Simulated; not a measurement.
The cell is COD entry 1536814, as deposited and not checked against the literature; nothing was relaxed.

CaSi2: DFT, PBE, all-electron LAPW, scalar-relativistic.

```yaml
crystal:
  lattice:
    - [3.8500009506, 0.0, 0.0]
    - [-1.9250004753, 3.3341986279, 0.0]
    - [0.0, 0.0, 5.2]
  atoms:
    - { symbol: Ca, position: [0.0, 0.0, 0.0] }
    - { symbol: Si, position: [0.3333333333, 0.6666666667, 0.4] }
    - { symbol: Si, position: [0.6666666667, 0.3333333333, 0.6] }
kpoints:
  mp_grid: { grid: [12, 12, 8] }
  band_path:
    path:
      - [0.0, 0.0, 0.0]
      - [0.5, 0.0, 0.0]
      - [0.3333333333, 0.3333333333, 0.0]
      - [0.0, 0.0, 0.0]
      - [0.0, 0.0, 0.5]
      - [0.5, 0.0, 0.5]
      - [0.3333333333, 0.3333333333, 0.5]
      - [0.0, 0.0, 0.5]
      - [0.5, 0.0, 0.5]
    npoints: 8
scf:
  occupations: { method: fermi_dirac, width: 0.05 }
hamiltonian:
  xc: pbe
  pseudopotentials: { kind: all_electron, lapw: { basis_error: 0.001 } }
output:
  forces: true
  stress: true
  eigenvalues: true
  populations: true
  dos: { projected: true, de: 0.2, e_range: [-14, 8] }
```

Output:

```
Ca: projections on atomic orbitals take those of the free atom 1s2 2s2 2p6 3s2 3p6 4s2, of charge +0.00 (hamiltonian.pseudopotentials.projection_atoms)
Si: projections on atomic orbitals take those of the free atom 1s2 2s2 2p6 3s2 3p2, of charge +0.00 (hamiltonian.pseudopotentials.projection_atoms)
LAPW: plane waves up to 7.095 Å⁻¹, error target 1.0e-3 eV per atom; small_component_spin mean_spin; Si in spheres of 1.227 Å, 12 of its electrons in bands, Dirac shells []; Ca in spheres of 1.400 Å, 16 of its electrons in bands, Dirac shells []
Engine: dft
Pseudopotentials: kind: all_electron
Pseudopotential: Ca, LAPW, valence charge 16, Koelling and Harmon's equation, gaussian nucleus
Pseudopotential: Si, LAPW, valence charge 12, Koelling and Harmon's equation, gaussian nucleus
Functional definition: PBE
  parameter kappa = 0.804
  parameter beta = 0.06672455060314922
  exchange = pbe_x(kappa = kappa, mu = beta*pi^2/3)
  correlation = pbe_c(beta = beta)
Crystal: 3 atoms, lattice volume = 66.751 Å³
Basis set: ecut = 191.79207474472398 eV, 413 PW (Γ), exchange–correlation at level 2
Bands: 24, of which v1, the nominal top of the filled ones, is band 20 counted from 1 (19 counted from 0)
Symmetry: 12 space group operations
Space group: P-3m1 (ITA 164), of the structure as read, at distance tolerance 4.1e-5 Å
k-points: 131 of 1152
Non-local potential: Ca, projectors of the file, none
Non-local potential: Si, projectors of the file, none
Initial density: superposition of atomic densities (chi_scale 0.1, normalization cell, long waves kept (reshape's long-wave potential 0.02 eV rms))
Initial wavefunctions: plane waves of lowest kinetic energy (no species holds an atomic orbital)
Functional: x = pbe(κ = 0.804, μ = 0.2195149727645171), c = pbe(β = 0.06672455060314922)
iter 1 solved again at ethr=1.35e-3 eV; its pass at ethr=1.00e-1 eV (dr2=5.40e-1 eV) is discarded
SCF iter   1: F=—  HF=-34300.089348 eV  |F-HF|=—  |Δ(HF+E_count)|=         —  Δρ=2.38e-2  dr2=5.40e-1  ethr=1.35e-3  ⟨swp⟩=2.0  Hψ=20848  notcnv=0
preconditioner: auto → Kerker (q_TF=auto, 2.505 Å⁻¹)  [metal: Δε(μ)=0.017 eV  Ē_g=6.762 eV  σ=0.050 eV  W_gap=0.09  n_scr=22 (ndim 8)  ℏωp=14.4 eV  f_vac=0.000  D(μ)=0.30/eV (n_scr^D=0)]
SCF iter   2: F=—  HF=-34300.063491 eV  |F-HF|=—  |Δ(HF+E_count)|=   2.59e-2  Δρ=1.67e-2  dr2=3.24e-1  ethr=1.35e-3  ⟨swp⟩=2.0  Hψ=9154  notcnv=0
iter 3 solved again at ethr=2.41e-5 eV; its pass at ethr=8.11e-4 eV (dr2=9.63e-3 eV) is discarded
SCF iter   3: F=—  HF=-34300.014647 eV  |F-HF|=—  |Δ(HF+E_count)|=   4.88e-2  Δρ=2.67e-3  dr2=9.53e-3  ethr=2.41e-5  ⟨swp⟩=2.0  Hψ=16326  notcnv=0
SCF iter   4: F=—  HF=-34300.016049 eV  |F-HF|=—  |Δ(HF+E_count)|=         —  Δρ=1.45e-3  dr2=3.95e-3  ethr=2.38e-5  ⟨swp⟩=2.0  Hψ=9358  notcnv=0
the basis was enlarged: its passes take 272.7 KiB over the memory plan, 1 of 1 planned eigensolver slots
SCF iter   5: F=—  HF=-34300.015293 eV  |F-HF|=—  |Δ(HF+E_count)|=   7.56e-4  Δρ=4.14e-4  dr2=1.46e-4  ethr=9.88e-6  ⟨swp⟩=2.7  Hψ=9560  notcnv=0
SCF iter   6: F=—  HF=-34300.015371 eV  |F-HF|=—  |Δ(HF+E_count)|=   7.74e-5  Δρ=1.62e-4  dr2=4.42e-5  ethr=3.64e-7  ⟨swp⟩=3.0  Hψ=9714  notcnv=0
SCF iter   7: F=—  HF=-34300.015366 eV  |F-HF|=—  |Δ(HF+E_count)|=   4.63e-6  Δρ=3.94e-5  dr2=2.57e-6  ethr=1.11e-7  ⟨swp⟩=3.0  Hψ=9662  notcnv=0
SCF iter   8: F=—  HF=-34300.015366 eV  |F-HF|=—  |Δ(HF+E_count)|=   2.15e-7  Δρ=2.03e-5  dr2=4.75e-7  ethr=6.42e-9  ⟨swp⟩=2.5  Hψ=9424  notcnv=0
SCF iter   9: F=-34300.015366 eV  HF=-34300.015366 eV  |F-HF|=4.14e-9  |Δ(HF+E_count)|=   7.32e-8  Δρ=3.72e-6  dr2=1.34e-8  ethr=1.19e-9  ⟨swp⟩=3.0  Hψ=9996  notcnv=0
SCF 1 converged in 9 iterations: F = -34300.015366 eV  dr2 = 1.34e-8
NSCF: frozen V_eff on 65 k-points
SCF converged after 9 iterations
Free energy (F): -34300.015366 eV
Harris-Foulkes:  -34300.015366 eV  (|F-HF|=4.14e-9)
Internal energy: -34300.012826 eV  (E = F + TS)
E sigma→0 (E₀):  -34300.014096 eV
Entropy (-TS):   -0.002540 eV (-0.847 meV/atom)
Fermi energy:    8.766373 eV
--- Per-component energies (eV) ---
  E_band       = -3514.038170
  E_kinetic    = 34486.598360
  E_xc         = -2120.461924
  E_electrostatic = -66666.149262  (all electrons and nuclei)
  E_smearing   = -0.002540  (= −TS)
  E_closure    = 0.000000  (closes the sum)
  E_atoms      = -34286.274353  (free atoms, spherical and without spin; not in F)
  Σ components = -34300.015366   (vs F -34300.015366, Δ=0.00e0)
  Basis errors (estimates in eV, not in F): energy 4.8e-4 per atom: plane waves 4.3e-4 (2.5e-4 summed), levels above the bands 7.8e-23, relativity 1.4e-8, radial functions 4.6e-5, core shells 1.4e-7; eigenvalues (radial functions only) 3.6e-6; not estimated: angular momenta, meshes, grids; target (lapw.basis_error) 1.0e-3; muffin-tin radii Si 1.227 Å, Ca 1.400 Å
--- Forces (eV/Å), atoms counted from 1 ---
  atom   1  Ca    -0.00000000    -0.00000000     0.00000000
  atom   2  Si     0.00000000    -0.00000000     0.83474862
  atom   3  Si    -0.00000000     0.00000000    -0.83474862
  max |Σ_I F_I| component: 1.11e-16 eV/Å
--- Stress (GPa, compression-positive) ---
        0.046409      -0.000000      -0.000000
       -0.000000       0.046409       0.000000
       -0.000000       0.000000      -3.694923
  P = ⅓ Tr σ = -1.2007 GPa (-12.007 kbar)
--- Band table (eV; the first three rows and the last of 131) ---
  k-point 0: bands = ["-320.2368", "-320.2325", "-320.2325", "-125.6313", "-125.6282", "-81.6793", "-81.6793", "-81.6696", "-81.6696", "-81.6545", "-81.6515", "-32.8844", "-13.9749", "-13.8270", "-13.8270", "-2.6756", "4.0241", "6.0760", "7.6327", "7.6327", "10.4999", "11.0830", "11.0830", "11.6427"]
  k-point 1: bands = ["-320.2368", "-320.2325", "-320.2325", "-125.6313", "-125.6282", "-81.6793", "-81.6793", "-81.6696", "-81.6696", "-81.6545", "-81.6515", "-32.8843", "-13.9763", "-13.8269", "-13.8269", "-2.6376", "3.6393", "6.5872", "7.6711", "7.6711", "10.5166", "10.6934", "10.6934", "11.6178"]
  k-point 2: bands = ["-320.2368", "-320.2325", "-320.2325", "-125.6313", "-125.6282", "-81.6793", "-81.6793", "-81.6696", "-81.6696", "-81.6545", "-81.6515", "-32.8843", "-13.9797", "-13.8268", "-13.8268", "-2.5413", "3.0065", "7.6045", "7.7737", "7.7737", "10.2102", "10.2102", "10.5603", "11.4065"]
  k-point 130: bands = ["-320.2368", "-320.2325", "-320.2325", "-125.6298", "-125.6298", "-81.6804", "-81.6751", "-81.6751", "-81.6685", "-81.6523", "-81.6523", "-32.8707", "-13.9501", "-13.9243", "-13.9243", "0.7280", "0.7280", "4.1433", "5.9705", "5.9705", "8.9550", "11.1341", "11.1341", "12.5406"]
--- Löwdin populations: 3 sites ---
  site symbol       q [e]
     0     Ca     18.4689
     1     Si     14.5863
     2     Si     14.5863
  spilling = 0.007468 (of n_electrons = 48.000000)
```

populations.tsv:

```
# site	symbol	l	j	q
# orbitals = lowdin
# n_electrons = 48.000000
# spilling = 0.007468
# projection_atom_Ca: 1s2 2s2 2p6 3s2 3p6 4s2
# projection_atom_Si: 1s2 2s2 2p6 3s2 3p2
0	Ca	0_1S	-	1.999985
0	Ca	0_2S	-	1.999062
0	Ca	0_3S	-	1.972570
0	Ca	0_4S	-	0.512847
0	Ca	1_2P	-	5.999977
0	Ca	1_3P	-	5.984508
1	Si	0_1S	-	1.999887
1	Si	0_2S	-	1.990810
1	Si	0_3S	-	1.406866
1	Si	1_2P	-	5.997990
1	Si	1_3P	-	3.190732
2	Si	0_1S	-	1.999887
2	Si	0_2S	-	1.990810
2	Si	0_3S	-	1.406866
2	Si	1_2P	-	5.997990
2	Si	1_3P	-	3.190732
```

Run time: the run behind this (3 atoms in its input) took 38 s (wall time) on one thread (processor not recorded). The program was a development build.
